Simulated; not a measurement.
**KAlO$_{2}$, a database entry at a rescaled volume**

```
Al K O
1.0
     0.00000    3.94291    3.94291
     3.94291    0.00000    3.94291
     3.94291    3.94291    0.00000
Al K O
2 2 4
Direct
  0.12500 0.12500 0.12500
  0.87500 0.87500 0.87500
  0.37500 0.37500 0.37500
  0.62500 0.62500 0.62500
  0.00000 0.00000 0.00000
  0.50000 0.00000 0.00000
  0.00000 0.00000 0.50000
  0.00000 0.50000 0.00000
```

The numbers come from plane-wave PAW DFT: PBE, no spin polarisation, 420 eV, 6×6×6 Γ-centred k points, fermi-dirac occupations (width 0.1 eV). Nothing was relaxed.

Which orbitals make up the band edges?

Within 0.7 eV of the edges, the states project mainly on O p (97 %) below the gap and on K s (73 %) and O s (16 %) above it.

What is the band gap?

The gap is 3.20 eV, indirect (the least direct gap found is 3.21 eV). A semilocal functional usually gives too small a gap.

Is the cell too large or too small?

The pressure is 7.1 GPa (compression positive), so with the atoms held at these fractions the cell would first expand.

Give the Bader charges.

Bader charges in e: K +0.85, Al +2.53, O -1.69. In the mean Al gives up most and O takes most.

Origin: a database entry at a rescaled volume.

The run behind this (8 atoms in its input) needed 46 s on one thread (processor not recorded). The program was a development build.
